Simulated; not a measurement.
## ZnSnP$_{2}$: consecutive steps of a trajectory

All numbers below come from DFT PBE, scalar-relativistic, plane waves, PAW. Cutoff 420 eV, shifted (0.5, 0.5, 0.5 steps) 2×2×2 k-points, Fermi–Dirac smearing of 0.039 eV. The mesh is coarse. No spin polarisation.

16 atoms, starting at 1.01 times the perfect crystal's volume (space group I-42d, the cell as given, not relaxed at this level); Langevin thermostat at 450 K (friction 0.05 fs⁻¹), fixed cell; 22 steps of 3 fs. The run is short and not equilibrated.

Positions in Å, velocities in 0.01 Å/fs, forces in eV/Å; dE is the potential energy from the first frame shown.

```xyz
16
Lattice="2.8331 -2.8331 5.6810 2.8331 -2.8331 -5.6810 5.6663 5.6663 0.0000" Properties=species:S:1:pos:R:3:v100:R:3:forces:R:3 pbc="T T T" time_fs=21.00 dE_eV=0.0000 T_K=293
Zn    2.8370   -0.0076   -2.8390    0.0260    0.0535   -0.0996    0.2816    0.1851   -0.3247
Zn    5.6911    2.8806    2.8507    0.3659   -0.1007    0.2283   -0.0450   -0.1042    0.0814
Zn   -0.0835    0.0013    0.0125   -0.4847    0.2488    0.1871    0.2641   -0.0293   -0.1408
Zn    5.6161   -0.0478    0.0185    0.0252    0.0520   -0.2349    0.2857    0.5194   -0.0259
Sn    2.7903   -0.0138    2.8443    0.0021    0.0603    0.0240    0.3900    0.6099   -0.2714
Sn    5.6575    2.8301   -2.8835    0.0590    0.0885   -0.0779    0.0707    0.3384    0.5993
Sn    2.8498   -2.8433   -0.0102    0.1245   -0.0398   -0.0352   -0.9389    1.1206    0.3974
Sn    2.8479    2.8484    0.0085    0.1515    0.1447    0.1500   -0.2072    0.1092   -0.8557
P     4.1357   -1.4005   -4.3472   -0.1059    0.1525   -0.4673   -0.3494   -0.2766    0.5945
P     6.9527    1.4401    1.4259   -0.4386   -0.0007   -0.0458   -0.1989   -0.1128   -0.2633
P     1.4140   -1.2095   -1.4730    0.0771    0.4667   -0.4396   -0.2526   -0.7777    0.4449
P     7.0360   -1.2031   -1.4517   -0.2365    0.7106    0.1040    0.4373   -0.7610    0.1318
P     4.2807    1.2752   -1.4329    0.0774   -0.2344   -0.5209   -0.3184    0.3018   -0.0066
P     9.8718    1.3790   -1.3846   -0.0298    0.2210    0.1704    0.4176   -1.0596   -0.5543
P     4.3785   -1.3971    1.4089   -0.2430    0.2252   -0.1480   -0.2655   -0.2986    0.3920
P     7.1768    1.3967   -4.2472   -0.2314   -0.0927    0.2492    0.4288    0.2353   -0.1986
16
Lattice="2.8331 -2.8331 5.6810 2.8331 -2.8331 -5.6810 5.6663 5.6663 0.0000" Properties=species:S:1:pos:R:3:v100:R:3:forces:R:3 pbc="T T T" time_fs=24.00 dE_eV=0.0725 T_K=312
Zn    2.8380   -0.0060   -2.8423    0.0433    0.0555   -0.1231    0.3012    0.2056   -0.4250
Zn    5.7008    2.8744    2.8570    0.2798   -0.3075    0.1866   -0.0837   -0.0391    0.0952
Zn   -0.0946    0.0091    0.0152   -0.2506    0.2701   -0.0059    0.3021   -0.1061   -0.1484
Zn    5.6199   -0.0457    0.0107    0.2252    0.0868   -0.2832    0.1637    0.5395    0.0624
Sn    2.7893   -0.0114    2.8429   -0.0676    0.1035   -0.1164    0.4103    0.7036   -0.3069
Sn    5.6562    2.8315   -2.8878   -0.1470    0.0096   -0.2053    0.0586    0.4164    0.6036
Sn    2.8523   -2.8433   -0.0124    0.0433    0.0385   -0.1112   -1.1101    1.1777    0.4065
Sn    2.8526    2.8529    0.0110    0.1671    0.1525    0.0158   -0.2152    0.0758   -0.9832
P     4.1350   -1.3983   -4.3612    0.0655   -0.0073   -0.4612   -0.3419   -0.2886    0.6959
P     6.9386    1.4389    1.4238   -0.4940   -0.0791   -0.0970   -0.0696   -0.1002   -0.2964
P     1.4143   -1.1943   -1.4858   -0.0621    0.5386   -0.4137   -0.3169   -0.9016    0.5561
P     7.0269   -1.1849   -1.4474   -0.3623    0.4918    0.1773    0.5654   -0.9416    0.0512
P     4.2855    1.2690   -1.4496    0.2369   -0.1750   -0.5912   -0.3834    0.3990    0.1202
P     9.8777    1.3882   -1.3817    0.4182    0.3908    0.0211    0.3762   -1.1356   -0.6049
P     4.3711   -1.3946    1.4027   -0.2446   -0.0560   -0.2699   -0.1842   -0.2638    0.4172
P     7.1738    1.3938   -4.2389    0.0338   -0.0973    0.3040    0.5274    0.2590   -0.2435
16
Lattice="2.8331 -2.8331 5.6810 2.8331 -2.8331 -5.6810 5.6663 5.6663 0.0000" Properties=species:S:1:pos:R:3:v100:R:3:forces:R:3 pbc="T T T" time_fs=27.00 dE_eV=0.1381 T_K=412
Zn    2.8378   -0.0036   -2.8492   -0.0590    0.1038   -0.3416    0.2898    0.2181   -0.4556
Zn    5.7083    2.8678    2.8613    0.2215   -0.1324    0.1064   -0.0881    0.0098    0.1563
Zn   -0.1021    0.0149    0.0123   -0.2498    0.1167   -0.1864    0.3217   -0.1776   -0.0728
Zn    5.6273   -0.0420   -0.0009    0.2650    0.1588   -0.4908    0.0005    0.5453    0.1804
Sn    2.7872   -0.0073    2.8386   -0.0716    0.1700   -0.1770    0.4678    0.7928   -0.3853
Sn    5.6542    2.8338   -2.8923    0.0118    0.1442   -0.0975    0.0620    0.5011    0.5849
Sn    2.8529   -2.8428   -0.0164   -0.0025   -0.0079   -0.1568   -1.2223    1.1666    0.3796
Sn    2.8568    2.8597    0.0102    0.1127    0.3026   -0.0705   -0.2154    0.0158   -1.0548
P     4.1331   -1.3921   -4.3696   -0.1961    0.4217   -0.0955   -0.3222   -0.3218    0.7193
P     6.9242    1.4355    1.4180   -0.4617   -0.1488   -0.2862    0.0636   -0.0755   -0.3063
P     1.4096   -1.1815   -1.4926   -0.2509    0.3111   -0.0381   -0.3086   -0.9871    0.5776
P     7.0142   -1.1733   -1.4437   -0.4778    0.2777    0.0670    0.7519   -1.0748   -0.0623
P     4.2943    1.2655   -1.4686    0.3474   -0.0517   -0.6673   -0.4999    0.4613    0.2592
P     9.8950    1.4002   -1.3821    0.7305    0.4058   -0.0505    0.1969   -1.2208   -0.5971
P     4.3630   -1.3936    1.3933   -0.2961    0.1253   -0.3528   -0.1003   -0.1871    0.4375
P     7.1720    1.3875   -4.2247   -0.1502   -0.3223    0.6335    0.6025    0.3339   -0.3607
16
Lattice="2.8331 -2.8331 5.6810 2.8331 -2.8331 -5.6810 5.6663 5.6663 0.0000" Properties=species:S:1:pos:R:3:v100:R:3:forces:R:3 pbc="T T T" time_fs=30.00 dE_eV=0.1909 T_K=434
Zn    2.8370   -0.0017   -2.8636    0.0083    0.0248   -0.6154    0.2222    0.2447   -0.3625
Zn    5.7172    2.8631    2.8645    0.3732   -0.1824    0.1041   -0.1021    0.0338    0.2390
Zn   -0.1070    0.0187    0.0088   -0.0785    0.1329   -0.0437    0.3332   -0.2332    0.0478
Zn    5.6343   -0.0352   -0.0131    0.1930    0.2975   -0.3196   -0.1323    0.5527    0.2835
Sn    2.7868   -0.0007    2.8321    0.0435    0.2712   -0.2514    0.4961    0.8591   -0.4514
Sn    5.6569    2.8372   -2.8956    0.1678    0.0833   -0.1231    0.0444    0.5807    0.5935
Sn    2.8541   -2.8449   -0.0194    0.0801   -0.1280   -0.0460   -1.2730    1.1223    0.3478
Sn    2.8577    2.8692    0.0085   -0.0569    0.3305   -0.0378   -0.2092   -0.0797   -1.0909
P     4.1280   -1.3813   -4.3671   -0.1386    0.2915    0.2562   -0.2777   -0.3847    0.6304
P     6.9121    1.4310    1.4175   -0.3373   -0.1503    0.2478    0.1977   -0.0562   -0.3478
P     1.4036   -1.1738   -1.4880   -0.1493    0.2029    0.3435   -0.2209   -1.0003    0.4891
P     7.0002   -1.1681   -1.4423   -0.4438    0.0625    0.0167    0.9514   -1.1282   -0.1517
P     4.3060    1.2654   -1.4859    0.4272    0.0433   -0.4762   -0.6606    0.4989    0.3734
P     9.9172    1.4096   -1.3870    0.7378    0.2162   -0.2707   -0.0225   -1.2621   -0.5251
P     4.3544   -1.3853    1.3832   -0.2695    0.4309   -0.3190   -0.0203   -0.1749    0.4435
P     7.1694    1.3780   -4.2065   -0.0177   -0.3055    0.5730    0.6736    0.4272   -0.5186
16
Lattice="2.8331 -2.8331 5.6810 2.8331 -2.8331 -5.6810 5.6663 5.6663 0.0000" Properties=species:S:1:pos:R:3:v100:R:3:forces:R:3 pbc="T T T" time_fs=33.00 dE_eV=0.2261 T_K=434
Zn    2.8378    0.0006   -2.8845    0.0419    0.1267   -0.7733    0.1153    0.2622   -0.1840
Zn    5.7304    2.8584    2.8677    0.4986   -0.1325    0.1142   -0.1859    0.0925    0.3280
Zn   -0.1073    0.0194    0.0088    0.0582   -0.0837    0.0462    0.3496   -0.2546    0.1367
Zn    5.6396   -0.0248   -0.0221    0.1642    0.3975   -0.2759   -0.2140    0.5312    0.3791
Sn    2.7855    0.0062    2.8241   -0.1337    0.1838   -0.2868    0.4864    0.8784   -0.4367
Sn    5.6630    2.8393   -2.9011    0.2388    0.0550   -0.2390   -0.0529    0.6498    0.6890
Sn    2.8569   -2.8491   -0.0215    0.1065   -0.1535   -0.0913   -1.3056    1.0702    0.3109
Sn    2.8573    2.8781    0.0087    0.0318    0.2577    0.0499   -0.1788   -0.1360   -1.1386
P     4.1277   -1.3691   -4.3626    0.1191    0.5184    0.0383   -0.2838   -0.4700    0.5302
P     6.9019    1.4354    1.4259   -0.3314    0.4424    0.3056    0.3416   -0.1372   -0.4648
P     1.3985   -1.1719   -1.4779   -0.1790   -0.0785    0.3224   -0.0892   -0.9706    0.3380
P     6.9898   -1.1686   -1.4430   -0.2417   -0.0965   -0.0607    1.0855   -1.1075   -0.1878
P     4.3111    1.2655   -1.4933   -0.0915   -0.0327   -0.0208   -0.7517    0.5488    0.3789
P     9.9369    1.4104   -1.3914    0.5667   -0.1635   -0.0180   -0.1879   -1.2202   -0.4486
P     4.3416   -1.3767    1.3778   -0.5809    0.1434   -0.0432    0.1082   -0.1709    0.3955
P     7.1670    1.3741   -4.1932   -0.1427    0.0481    0.3101    0.7630    0.4339   -0.6259
16
Lattice="2.8331 -2.8331 5.6810 2.8331 -2.8331 -5.6810 5.6663 5.6663 0.0000" Properties=species:S:1:pos:R:3:v100:R:3:forces:R:3 pbc="T T T" time_fs=36.00 dE_eV=0.2495 T_K=405
Zn    2.8418    0.0038   -2.9062    0.2239    0.0894   -0.6706   -0.0078    0.2755    0.0292
Zn    5.7456    2.8573    2.8730    0.5164    0.0616    0.2387   -0.3105    0.1552    0.3837
Zn   -0.1047    0.0166    0.0145    0.1155   -0.1072    0.3362    0.3628   -0.2282    0.1782
Zn    5.6447   -0.0130   -0.0306    0.1723    0.3853   -0.2891   -0.2622    0.4646    0.4807
Sn    2.7800    0.0136    2.8203   -0.2287    0.3150    0.0334    0.4919    0.8227   -0.4277
Sn    5.6687    2.8410   -2.9073    0.1412    0.0576   -0.1758   -0.1786    0.7364    0.8100
Sn    2.8581   -2.8530   -0.0223   -0.0305   -0.1076    0.0335   -1.3303    1.0110    0.2620
Sn    2.8574    2.8849    0.0096   -0.0239    0.1948    0.0082   -0.1303   -0.1408   -1.2024
P     4.1334   -1.3546   -4.3581    0.2527    0.4448    0.2547   -0.3462   -0.5865    0.4466
P     6.8947    1.4474    1.4353   -0.1456    0.3505    0.3207    0.4552   -0.2916   -0.5866
P     1.3943   -1.1736   -1.4646   -0.0972   -0.0334    0.5549    0.0490   -0.9179    0.1583
P     6.9838   -1.1737   -1.4482   -0.1594   -0.2396   -0.2873    1.1586   -1.0270   -0.1506
P     4.3133    1.2692   -1.4932    0.2320    0.2796    0.0240   -0.8071    0.5738    0.3175
P     9.9493    1.4060   -1.3933    0.2549   -0.1250   -0.1063   -0.2714   -1.1417   -0.3669
P     4.3251   -1.3760    1.3758   -0.5112   -0.0933   -0.0962    0.2629   -0.0813    0.3394
P     7.1634    1.3756   -4.1853   -0.0938    0.0505    0.2165    0.8640    0.3757   -0.6715
16
Lattice="2.8331 -2.8331 5.6810 2.8331 -2.8331 -5.6810 5.6663 5.6663 0.0000" Properties=species:S:1:pos:R:3:v100:R:3:forces:R:3 pbc="T T T" time_fs=39.00 dE_eV=0.2670 T_K=407
Zn    2.8502    0.0054   -2.9247    0.3301    0.0176   -0.5574   -0.1521    0.3155    0.2252
Zn    5.7577    2.8596    2.8810    0.2887    0.0946    0.2926   -0.4023    0.1493    0.3863
Zn   -0.1014    0.0127    0.0256    0.1083   -0.1494    0.4047    0.3597   -0.1778    0.1989
Zn    5.6518   -0.0045   -0.0387    0.2980    0.1823   -0.2511   -0.3105    0.4127    0.5539
Sn    2.7735    0.0234    2.8202   -0.2044    0.3340   -0.0410    0.4901    0.6975   -0.4250
Sn    5.6701    2.8445   -2.9111   -0.0446    0.1759   -0.0785   -0.1945    0.7818    0.9123
Sn    2.8553   -2.8551   -0.0199   -0.1515   -0.0378    0.1291   -1.2993    0.9253    0.2000
Sn    2.8579    2.8916    0.0090    0.0592    0.2548   -0.0526   -0.0609   -0.1345   -1.2437
P     4.1434   -1.3396   -4.3517    0.4141    0.5468    0.1726   -0.4346   -0.7019    0.3483
P     6.8919    1.4514    1.4452   -0.0439   -0.0882    0.3298    0.4794   -0.3493   -0.6872
P     1.3902   -1.1753   -1.4471   -0.1709   -0.0719    0.6068    0.1671   -0.8671   -0.0378
P     6.9785   -1.1825   -1.4550   -0.1864   -0.3377   -0.1603    1.2255   -0.9120   -0.0800
P     4.3168    1.2761   -1.4932   -0.0009    0.1833   -0.0237   -0.8592    0.5535    0.2922
P     9.9558    1.3983   -1.3961    0.1810   -0.3788   -0.0731   -0.3114   -1.0169   -0.2433
P     4.3092   -1.3728    1.3748   -0.5442    0.3116    0.0314    0.4011   -0.0296    0.3069
P     7.1617    1.3749   -4.1755   -0.0178   -0.1012    0.4311    0.9021    0.3535   -0.7070
```

What is the next frame? The thermostat's random kicks make it one of many possible.

```xyz
16
Lattice="2.8331 -2.8331 5.6810 2.8331 -2.8331 -5.6810 5.6663 5.6663 0.0000" Properties=species:S:1:pos:R:3:v100:R:3:forces:R:3 pbc="T T T" time_fs=42.00 dE_eV=0.2780 T_K=338
Zn    2.8582    0.0054   -2.9396    0.2032   -0.0192   -0.4349   -0.3030    0.3673    0.3895
Zn    5.7650    2.8610    2.8877    0.1923   -0.0019    0.1595   -0.4546    0.1204    0.3732
Zn   -0.0982    0.0078    0.0381    0.1051   -0.1738    0.4315    0.3518   -0.1125    0.2069
Zn    5.6584    0.0015   -0.0425    0.1420    0.2128   -0.0037   -0.3377    0.3786    0.5721
Sn    2.7660    0.0328    2.8177   -0.2986    0.2897   -0.1216    0.4685    0.5556   -0.3759
Sn    5.6679    2.8489   -2.9144   -0.1051    0.1171   -0.1410   -0.1450    0.7613    1.0107
Sn    2.8516   -2.8570   -0.0146   -0.0951   -0.0854    0.2203   -1.2084    0.8578    0.1119
Sn    2.8594    2.8984    0.0067    0.0427    0.1952   -0.0961   -0.0118   -0.1414   -1.2573
P     4.1518   -1.3277   -4.3457    0.1404    0.2482    0.2182   -0.5024   -0.7696    0.2417
P     6.8928    1.4539    1.4484    0.1036    0.2555   -0.1156    0.4428   -0.3723   -0.7090
P     1.3860   -1.1757   -1.4235   -0.1051    0.0437    0.9540    0.2641   -0.8475   -0.2704
P     6.9723   -1.1920   -1.4616   -0.2287   -0.2898   -0.2794    1.2836   -0.7937   -0.0075
P     4.3171    1.2784   -1.4916    0.0212   -0.0301    0.1252   -0.8676    0.5638    0.2550
P     9.9617    1.3888   -1.3968    0.2105   -0.2525    0.0282   -0.3469   -0.8674   -0.1493
P     4.2956   -1.3638    1.3736   -0.3541    0.2824   -0.1145    0.5138   -0.0588    0.2962
P     7.1655    1.3747   -4.1701    0.2712    0.0918   -0.0646    0.8528    0.3586   -0.6877
```

Wall time of the runs with 16 atoms in the input: PBE single point, 4.8 s; PBE dynamics run, 81 s. They ran on 4 threads (processor not recorded). Launch command: `dft run input.yaml --threads 4 --pin off --max-ram 5120MiB --backend cpu --events-out ev --progress --plain --runs-dir out`. Each time covers all that its run computed. The program was a development build.
